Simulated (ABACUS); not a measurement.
The system is TlI.

```xyz
2
Lattice="4.1980 0.0000 0.0000 0.0000 4.1980 0.0000 0.0000 0.0000 4.1980" Properties=species:S:1:pos:R:3 pbc="T T T"
Tl    0.0000    0.0000    0.0000
I     2.0990    2.0990    2.0990
```

- Program: ABACUS 3.10.1
- Task: single point
- Functional: PBEsol
- Potentials or basis: PseudoDojo NC SR 0.4.1 PBEsol standard
- Cutoff: 966 eV
- Density cutoff: 3864 eV
- Basis: plane waves
- k mesh: 6 × 6 × 6
- Occupations: fermi-dirac, width 0.05 eV
- Spin: no spin polarisation

On this cell: pressure -0.9 GPa; largest force zero by symmetry; band gap on the k mesh 1.52 eV, indirect (least direct gap 1.87 eV).

The same run follows on a disturbed copy (atoms moved at random, drawn with an rms of 0.05 Å):

```
Tl I
1.0
     4.19800    0.00000    0.00000
     0.00000    4.19800    0.00000
     0.00000    0.00000    4.19800
Tl I
1 1
Direct
  0.99900 0.99330 0.00599
  0.49893 0.50474 0.49473
```

Q: What changes?

A: The energy moves by +0.1 meV/atom; pressure -0.9 GPa; largest force 0.008 eV/Å; band gap on the k mesh 1.52 eV, indirect (least direct gap 1.87 eV).

Forces on the atoms (eV/Å):
```
Tl   0.000  0.006 -0.006
I    0.000 -0.006  0.006
```

Caveats: spin-orbit coupling is left out, which as a rule narrows the gap of such compounds by several tenths of an eV.

A k mesh can miss the band edges.

Timing: of two timed runs behind this (PBEsol single point; inputs of 2 atoms), the shorter needed 23 s of wall time and the longer 2 min, on 4 MPI ranks of Intel Xeon at 2.5 GHz (Skylake/Cascade Lake). Launch command: `OMP_NUM_THREADS=1 mpirun -np 4 abacus > log`. The hosts were shared, so the times are rough.
